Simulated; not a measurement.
# CuF2: two electronic states of one cell, part 2 of 2

An SCF can end in more than one state. Here CuF2, a database structure at a slightly changed volume, is run from each state found earlier: which lies lowest, and what else changes?

DFT, PBEsol, with U_eff = 6.03 eV on Cu d, plane waves, PAW. Earlier steps stand in the parts before.

## (4) State B: the run

input.yaml reads:

```yaml
crystal:
  lattice:
    - [4.57153982, 0.0, 0.0]
    - [0.0, 4.52174091, 0.0]
    - [-0.3840691, 0.0, 3.28426791]
  atoms:
    - { symbol: Cu, position: [0.0, 0.0, 0.0], spin: 1.0 }
    - { symbol: Cu, position: [0.5, 0.5, 0.5], spin: -1.0 }
    - { symbol: F, position: [0.3, 0.3, 0.044], spin: 0.0 }
    - { symbol: F, position: [0.2, 0.8, 0.456], spin: 0.0 }
    - { symbol: F, position: [0.7, 0.7, 0.956], spin: 0.0 }
    - { symbol: F, position: [0.8, 0.2, 0.544], spin: 0.0 }
kpoints:
  mp_grid: { grid: [4, 4, 6], shift: [0, 0, 0] }
  band_path:
    path:
      - [0.0, 0.0, 0.0]
      - [0.0, 0.5, 0.0]
      - [0.5, 0.5, 0.0]
      - [0.5, 0.0, 0.0]
      - [0.0, 0.0, 0.0]
      - [0.0, 0.0, 0.5]
      - [0.0, 0.5, 0.5]
      - [0.0, 0.5, 0.0]
      - [-0.5, 0.5, 0.5]
      - [-0.5, 0.0, 0.5]
      - [0.0, 0.0, 0.0]
    npoints: 6
magnetization:
  spin_polarized: true
scf:
  occupations: { method: methfessel_paxton, width: 0.0458 }
  lower_state_search: "off"
  max_iter: 200
hamiltonian:
  pseudopotentials: { kind: paw }
  xc: pbesol
  hubbard:
    projectors: all-electron-ortho-atomic
    sites: [{ species: Cu, l: d, u_eff: 6.03 }]
basis:
  ecutwfc: 420
  fft_grid_basis: typed
output:
  forces: true
  stress: true
  eigenvalues: true
  bader: true
  populations: true
  elf: true
  write_potential: true
  volumetric_format: npy
  dos:
    e_range: [-12, 8]
    de: 0.05
    projected: { site_lists: { Cu: [Cu], F: [F] } }
checkpoint:
  read: saved_state
```

Standard output:

```text
Warning: checkpoint.read: basis.xc_grid differs: saved 1, current 2 (points along each axis for each point of the dense box; where the key is left out runs that use forces, runs that use the stress, dielectric runs by a finite field, finite-displacement phonons, runs of phonons.displacement_patterns under a GGA or a meta-GGA, phonons by method: dfpt, dielectric runs by the response, runs on support functions, runs on PAW files under a meta-GGA or a hybrid on one, runs at kind: all_electron or under a hybrid on a GGA, runs under a text's formulas of a gradient, and runs on PAW files that evaluate rPW86 or Becke's exchange or LYP's correlation can take a finer level, which can go by the root key accuracy; a number is taken as typed: the saved number, typed, holds this deck to the state's level, where the deck is accepted there); the SCF iterates at this deck's level from the saved density; a trajectory continued from that state goes on on another energy surface; basis.xc_grid: 1, typed and accepted, keeps it on the saved one
Warning: RAYON_NUM_THREADS=1 ignored (pool sized by the plan → 1); use --threads N
Cu: projections on atomic orbitals take those of the free atom [Ne] 3s2 3p6 3d10 4s1, of charge +0.00 (hamiltonian.pseudopotentials.projection_atoms); the dataset's partial waves leave at most 2.0e-6 of an orbital's norm unspanned inside its sphere
F: projections on atomic orbitals take those of the free atom [He] 2s2 2p5, of charge +0.00 (hamiltonian.pseudopotentials.projection_atoms); the dataset's partial waves leave at most 1.6e-8 of an orbital's norm unspanned inside its sphere
Engine: dft, x86_64-unknown-linux-gnu
Pseudopotentials: kind: paw
Pseudopotential: Cu, paw, valence charge 19, recommended cutoff 420 eV (normal), Cu.paw
Pseudopotential: F, paw, valence charge 7, recommended cutoff 420 eV (normal), F.paw
Functional definition: PBEsol
  exchange = pbesol_x
  correlation = pbesol_c
Crystal: 6 atoms, lattice volume = 67.890 Å³
Basis set: ecut = 420 eV, 1341 PW (Γ), exchange–correlation on 64×64×48 points (8 copies of the dense FFT grid, shifted against one another)
Bands: 41, of which v1, the nominal top of the filled ones, is band 33 counted from 1 (32 counted from 0)
Symmetry: 2 space group operations
Space group: P-1 (ITA 2), of the structure as read, at distance tolerance 4.1e-5 Å
Magnetic group: BNS 14.79 (UNI 86), of the structure as read, at distance tolerance 4.1e-5 Å
k-points: 52 of 96
Non-local potential: Cu, projectors of the file, l = 0: 3, l = 1: 2, l = 2: 3, l = 3: 1
Non-local potential: F, projectors of the file, l = 0: 2, l = 1: 2, l = 2: 1
PAW form: soft (Blöchl's): semilocal exchange-correlation on the pseudo side does not see the compensation charge
PAW frozen core: Cu, regenerated for the run's functional, and the local potential with it (the file was generated under x = pbe(κ = 0.804, μ = 0.2195149727645171), c = pbe(β = 0.06672455060314922))
PAW frozen core: F, regenerated for the run's functional, and the local potential with it (the file was generated under x = pbe(κ = 0.804, μ = 0.2195149727645171), c = pbe(β = 0.06672455060314922))
PAW one-centre angular grid: Cu, 590 points (default); XC on 64 Gauss nodes
PAW one-centre angular grid: F, 110 points (default); XC on 64 Gauss nodes
Initial density: read from a saved state, or passed on in memory by an earlier SCF of this step, an earlier step, the calling program or the single point that the run made first
Starting moments: Σ|m| = 2 μB on 2 of 6 sites; this step starts from the density that it was given
Initial wavefunctions: pseudopotential atomic-orbital guess
Functional: x = pbesol(κ = 0.804, μ = 0.12345679012345678), c = pbesol(β = 0.046)
iter 1 solved again at ethr=3.50e-5 eV; its pass at ethr=3.10e-3 eV (dr2=2.31e-2 eV) is discarded
SCF iter   1: F=—  HF=-16374.873030 eV  |F-HF|=—  |Δ(HF+E_count)|=         —  Δρ=1.37e-2 (↑1.37e-2 ↓1.35e-2)  dr2=2.28e-2  dr2_m=2.82e-2  M=0.000 μB ∫|m|=1.869 μB  β_m=1.00  ethr=3.50e-5  ⟨swp⟩=2.1  Hψ=22337  notcnv=0
preconditioner: auto → Resta (q_TF=auto, 2.715 Å⁻¹)  ε∞=4.6  [insulator: Δε(μ)=2.654 eV  Ē_g=16.790 eV  σ=0.046 eV  W_gap=1.00  n_scr=22 (ndim 8)  ℏωp=31.9 eV  f_vac=0.158  D(μ)=0.00/eV (n_scr^D=0)  ε∞_Penn≈4.6]
spin=Collinear: Resta preconditioning applied to the charge; magnetization (m = ρ↑ − ρ↓) channel mixes plain (no charge-response kernel on spin).
SCF iter   2: F=—  HF=-16375.103149 eV  |F-HF|=—  |Δ(HF+E_count)|=   2.30e-1  S|Δr|=    0.00e0  Δρ=8.42e-3 (↑8.42e-3 ↓8.42e-3)  dr2=1.13e-2  dr2_m=3.21e-5  M=0.000 μB ∫|m|=1.867 μB  β_m=1.00  ethr=3.45e-5  ⟨swp⟩=2.0  Hψ=7282  notcnv=0  defer=1
SCF iter   3: F=—  HF=-16375.308728 eV  |F-HF|=—  |Δ(HF+E_count)|=   2.06e-1  S|Δr|=    0.00e0  Δρ=8.79e-4 (↑8.79e-4 ↓8.78e-4)  dr2=6.74e-4  dr2_m=5.92e-7  M=0.000 μB ∫|m|=1.868 μB  β_m=0.30  ethr=1.71e-5  ⟨swp⟩=2.1  Hψ=7265  notcnv=0  defer=1
SCF iter   4: F=—  HF=-16375.310204 eV  |F-HF|=—  |Δ(HF+E_count)|=   1.48e-3  S|Δr|=    0.00e0  Δρ=3.47e-4 (↑3.47e-4 ↓3.46e-4)  dr2=7.29e-5  dr2_m=1.37e-6  M=0.000 μB ∫|m|=1.868 μB  β_m=1.00  ethr=1.02e-6  ⟨swp⟩=2.4  Hψ=6305  notcnv=0  defer=1
SCF iter   5: F=—  HF=-16375.310654 eV  |F-HF|=—  |Δ(HF+E_count)|=   4.49e-4  S|Δr|=    0.00e0  Δρ=1.28e-4 (↑1.28e-4 ↓1.28e-4)  dr2=1.89e-5  dr2_m=6.47e-8  M=0.000 μB ∫|m|=1.869 μB  β_m=1.00  ethr=1.10e-7  ⟨swp⟩=2.1  Hψ=6196  notcnv=0  defer=1
SCF iter   6: F=—  HF=-16375.310677 eV  |F-HF|=—  |Δ(HF+E_count)|=   2.30e-5  S|Δr|=    0.00e0  Δρ=4.26e-5 (↑4.21e-5 ↓4.26e-5)  dr2=4.97e-6  dr2_m=2.46e-8  M=0.000 μB ∫|m|=1.869 μB  β_m=0.30  ethr=2.87e-8  ⟨swp⟩=2.1  Hψ=6789  notcnv=0  defer=1
Mixer restart at iter 6: flushing history
spin-set hold released at iteration 6 (site moments contracting): the magnetisation degrees of freedom join the quasi-Newton model from the next iteration; the mixer history was flushed
SCF iter   7: F=—  HF=-16375.310677 eV  |F-HF|=—  |Δ(HF+E_count)|=   5.45e-7  S|Δr|=    0.00e0  Δρ=2.81e-5 (↑2.81e-5 ↓2.81e-5)  dr2=2.54e-6  dr2_m=3.23e-9  M=0.000 μB ∫|m|=1.869 μB  β_m=0.58  ethr=7.54e-9  ⟨swp⟩=1.0  Hψ=4258  notcnv=0  defer=1
SCF iter   8: F=—  HF=-16375.310679 eV  |F-HF|=—  |Δ(HF+E_count)|=   1.63e-6  S|Δr|=    0.00e0  Δρ=1.73e-5 (↑1.70e-5 ↓1.73e-5)  dr2=6.50e-7  dr2_m=9.15e-9  M=0.000 μB ∫|m|=1.869 μB  β_m=0.61  ethr=3.85e-9  ⟨swp⟩=2.4  Hψ=6256  notcnv=0  defer=1
SCF iter   9: F=—  HF=-16375.310679 eV  |F-HF|=—  |Δ(HF+E_count)|=   4.45e-7  S|Δr|=    0.00e0  Δρ=7.63e-6 (↑7.34e-6 ↓7.63e-6)  dr2=7.82e-8  dr2_m=1.04e-8  M=0.000 μB ∫|m|=1.869 μB  β_m=0.65  ethr=1.52e-10  ⟨swp⟩=6.7  Hψ=26724  notcnv=0
iter 10 met the thresholds in force, and the SCF goes on: an eigenvalue changes by 0.79 meV, over its tolerance of 0.50 meV (output.eigenvalues, Limitations)
SCF iter  10: F=-16375.310679 eV  HF=-16375.310679 eV  |F-HF|=2.05e-8  |Δ(HF+E_count)|=   9.11e-8  S|Δr|=    0.00e0  Δρ=6.15e-6 (↑6.03e-6 ↓6.15e-6)  dr2=2.90e-8  dr2_m=6.25e-9  M=0.000 μB ∫|m|=1.869 μB  β_m=0.82  ethr=1.18e-10  ⟨swp⟩=8.0  Hψ=27418  notcnv=0
SCF iter  11: F=-16375.310679 eV  HF=-16375.310679 eV  |F-HF|=8.51e-9  |Δ(HF+E_count)|=   8.12e-8  S|Δr|=    0.00e0  Δρ=2.78e-6 (↑2.63e-6 ↓2.78e-6)  dr2=3.03e-9  dr2_m=2.08e-9  M=0.000 μB ∫|m|=1.869 μB  ethr=4.40e-11  ⟨swp⟩=4.8  Hψ=24030  notcnv=0
SCF 1 converged in 11 iterations: F = -16375.310679 eV  dr2 = 3.03e-9
NSCF: frozen V_eff on 61 k-points
this state was not tested for a lower state beside it, because cold or Methfessel-Paxton smearing, or corrected tetrahedra, fill the levels in a way that the test cannot read (fill_not_monotonic; see scf.lower_state_search)
SCF converged after 11 iterations
an eigenvalue changed by more than its tolerance at an iteration that met the thresholds in force, so the SCF went on 1 time: the last check found none over its tolerance
Magnetization: 0.0000 μB (33.0000 up, 33.0000 down)
Absolute magnetization: 1.8433 μB (∫|ρ↑−ρ↓|, with the PAW one-centre terms)
Spin contamination: 0.9684 ħ² per cell (⟨S²⟩ above its minimum at these occupations)
Per-site moments (μB) at R_I (Å): [(0.7670648690873444, 0.7834357517720391), (-0.767064478224432, 0.7834357517720391), (0.0007665955477610735, 0.7834357517720392), (-0.0007668074215363117, 0.7834357517720391), (0.000766595547761042, 0.7834357517720391), (-0.0007668074215364406, 0.7834357517720392)]
Free energy (F): -16375.310679 eV
Harris-Foulkes:  -16375.310679 eV  (|F-HF|=8.51e-9)
Internal energy: -16375.310679 eV  (E = F + TS)
E sigma→0 (E₀):  -16375.310679 eV
Fermi energy:    6.120418 eV
Step filling:    the computed levels leave a gap of 2.6487 eV = 57.8 smearing widths at the electron count; against every level under it full and every level over it empty, smearing changes F+E_penalty+E_count by +0.00e0 meV and its σ→0 estimate by +0.00e0 meV
--- Per-component energies (eV) ---
  E_band       = -1245.941987
  E_kinetic    = 1411.446274
  E_local      = -12561.378820  (includes V_loc(G=0)·N_el)
  E_nonlocal   = 1077.912034
  E_hartree    = 5327.411073
  E_xc         = -486.512683
  E_vxc        = -628.459420  (∫ρ·V_xc dr)
  E_hubbard    = 1.357324  (on-site DFT+U / exact-exchange correction)
  E_vhub       = -52.704353  (the Hubbard potential's part of the band-sum identity)
  E_paw        = -4020.636249  (= ΣΔE_a)
  E_vpaw       = -1147.586578  (= ΣTr[D̂ρ^β])
  E_aug_tail   = 0.008676  (compensation charges beyond the density's cutoff)
  E_ewald      = -7125.500482
  E_core_change = 0.582175  (= ΣΔE_core)
  E_smearing   = -0.000000  (= −TS)
  E_closure    = 0.000000  (closes the sum)
  Σ components = -16375.310679   (vs F -16375.310679, Δ=0.00e0)
--- Forces (eV/Å), atoms counted from 1 ---
  atom   1  Cu     0.00000000     0.00000000     0.00000000
  atom   2  Cu     0.00000000     0.00000000     0.00000000
  atom   3  F     -0.10229859    -0.11468840    -0.15020128
  atom   4  F      0.10231060    -0.11469075     0.15018236
  atom   5  F      0.10229859     0.11468840     0.15020128
  atom   6  F     -0.10231060     0.11469075    -0.15018236
  max |Σ_I F_I| component: 0.00e0 eV/Å
--- Stress (GPa, compression-positive) ---
        1.523230       0.000014       0.489493
        0.000024       1.801231       0.000010
        0.489468       0.000004       2.353980
  P = ⅓ Tr σ = 1.8928 GPa (18.928 kbar)
--- Band table (eV; the first three rows and the last of 104) ---
  k-point 0 ↑: bands = ["-106.4418", "-105.4115", "-64.5343", "-64.4308", "-63.2040", "-63.1594", "-62.8359", "-62.4499", "-16.8869", "-16.0289", "-16.0169", "-16.0081", "-1.8450", "-1.5516", "-0.7861", "-0.3876", "0.0389", "0.6788", "1.0338", "1.1466", "1.2001", "1.3640", "1.5433", "2.0607", "2.1325", "2.9736", "3.0661", "3.4615", "3.4671", "3.4960", "3.9290", "4.3851", "4.6522", "7.8744", "9.4957", "14.8827", "15.0129", "15.9114", "19.0296", "19.8188", "20.0971"]
  k-point 1 ↑: bands = ["-106.4417", "-105.4114", "-64.5345", "-64.4308", "-63.2043", "-63.1594", "-62.8362", "-62.4501", "-16.8049", "-16.0689", "-16.0387", "-15.9954", "-1.8265", "-1.3472", "-0.6772", "-0.3140", "0.0133", "0.6322", "0.9025", "1.0717", "1.1861", "1.2616", "1.5930", "1.7331", "2.3945", "2.7737", "3.1207", "3.4301", "3.5022", "3.5470", "3.8355", "4.0615", "4.3403", "7.7582", "10.2650", "15.4969", "15.5894", "15.9412", "19.1132", "19.3538", "19.3965"]
  k-point 2 ↑: bands = ["-106.4418", "-105.4114", "-64.5350", "-64.4307", "-63.2048", "-63.1594", "-62.8366", "-62.4506", "-16.5969", "-16.1692", "-16.0794", "-15.9926", "-1.8000", "-0.8107", "-0.4634", "-0.1880", "0.1087", "0.4264", "0.6237", "0.8888", "0.8938", "1.2849", "1.3821", "1.7428", "2.4481", "2.6223", "3.2748", "3.3252", "3.3975", "3.5332", "3.6526", "3.6898", "3.7850", "7.5428", "12.0131", "15.4774", "16.6904", "16.7264", "18.6460", "18.7945", "19.4671"]
  k-point 51 ↓: bands = ["-106.4418", "-105.4114", "-64.5352", "-64.4307", "-63.2051", "-63.1594", "-62.8368", "-62.4508", "-16.3248", "-16.3151", "-16.1418", "-16.0219", "-1.5848", "-0.7365", "-0.6309", "-0.5805", "-0.5083", "0.5428", "0.5757", "0.9266", "0.9885", "1.3390", "1.3781", "1.8896", "2.2550", "2.4822", "3.2014", "3.4864", "3.5244", "3.5681", "3.7149", "3.8377", "4.0478", "7.6633", "14.4488", "14.5627", "16.7345", "16.7725", "17.0612", "17.0689", "18.5076"]
Occupation matrices written to <dir>
--- Löwdin populations: 6 sites ---
  site symbol       q [e]    m [muB]
     0     Cu     17.6347     0.7425
     1     Cu     17.6347    -0.7425
     2      F      7.6134    -0.0012
     3      F      7.6134     0.0012
     4      F      7.6134    -0.0012
     5      F      7.6134     0.0012
  spilling = 0.004198 (of n_electrons = 66.000000)
--- Bader charges: 6 sites ---
  site symbol  charge [e]  shift [e]    m [muB]
     0     Cu      1.3845     0.0057     0.7770
     1     Cu      1.3845     0.0057    -0.7770
     2      F     -0.6923     0.0028     0.0014
     3      F     -0.6923     0.0028    -0.0014
     4      F     -0.6923     0.0028     0.0014
     5      F     -0.6922     0.0028    -0.0014
  estimated error of the sums over rays = 2.3e-4 e
```

It took 95 s on 1 thread of an x86-64 CPU, shared host; peak memory 0.65 GiB.

## (5) What state B looks like

States per cell by energy window, from dos.tsv and pdos.tsv (tetrahedra; eV from the Fermi level):

| from | to | total | up | down | Cu d | F p |
| --- | --- | --- | --- | --- | --- | --- |
| -9.0 | -8.0 | 0.24 | 0.12 | 0.12 | 0.15 | 0.08 |
| -8.0 | -7.0 | 2.32 | 1.16 | 1.16 | 1.39 | 0.83 |
| -7.0 | -6.0 | 6.63 | 3.31 | 3.31 | 3.70 | 2.74 |
| -6.0 | -5.0 | 8.18 | 4.09 | 4.09 | 5.44 | 2.60 |
| -5.0 | -4.0 | 6.72 | 3.36 | 3.36 | 3.46 | 3.03 |
| -4.0 | -3.0 | 6.39 | 3.19 | 3.19 | 1.80 | 4.39 |
| -3.0 | -2.0 | 9.11 | 4.55 | 4.55 | 1.59 | 7.38 |
| -2.0 | -1.0 | 2.43 | 1.21 | 1.21 | 0.71 | 1.68 |
| -1.0 | 0.0 | 0.00 | 0.00 | 0.00 | 0.00 | 0.00 |
| 0.0 | 1.0 | 0.00 | 0.00 | 0.00 | 0.00 | 0.00 |
| 1.0 | 2.0 | 2.00 | 1.00 | 1.00 | 1.51 | 0.42 |
| 2.0 | 3.0 | 0.00 | 0.00 | 0.00 | 0.00 | 0.00 |
| 3.0 | 4.0 | 0.01 | 0.01 | 0.01 | 0.00 | 0.00 |
| 4.0 | 5.0 | 0.20 | 0.10 | 0.10 | 0.00 | 0.02 |

On the mesh the valence top lies at -1.32 eV and the conduction bottom at 1.32 eV on this scale.

By element, from the tables in the log (a charge is positive for electrons lost): Löwdin charges also hold the electrons that the projection spills.

| element | atoms | Bader charge (e) | Bader volume (Å³) | Löwdin charge (e) | Bader moment, size (μB) |
| --- | --- | --- | --- | --- | --- |
| Cu | 2 | +1.38 | 9.3 | +1.37 | 0.78 |
| F | 4 | -0.69 | 12.3 | -0.61 | 0.00 |

The Löwdin projection spills 0.4 % of the electrons and depends on the orbitals chosen; where it disagrees with Bader's partition, neither is an observable.

Occupation eigenvalues of the Hubbard shells:

| atom | shell | spin | eigenvalues |
| --- | --- | --- | --- |
| Cu1 | d | up | 0.99 0.99 1.00 1.00 1.00 |
| Cu1 | d | down | 0.24 0.99 1.00 1.00 1.00 |
| Cu2 | d | up | 0.24 0.99 1.00 1.00 1.00 |
| Cu2 | d | down | 0.99 0.99 1.00 1.00 1.00 |

The main site moments: Cu1 up, Cu2 down.

## (6) The states side by side

This closing draws on all 2 parts.

| state | free energy (meV/atom) | largest site moment (μB) | size of the net moment (μB/cell) | gap (eV) | pressure (GPa) | largest force (eV/Å) | SCF cycles |
| --- | --- | --- | --- | --- | --- | --- | --- |
| A | 8.2 | 0.79 | 2.00 | 2.11 | 2.2 | 0.25 | 10 |
| B | 0.0 | 0.77 | 0.00 | 2.65 | 1.9 | 0.21 | 11 |

State B lies lowest, 8.2 meV per atom under state A. Gaps that take in a band path and gaps read on the mesh alone aren't sampled alike. Every run converged, so convergence alone does not show that a state is the lowest.
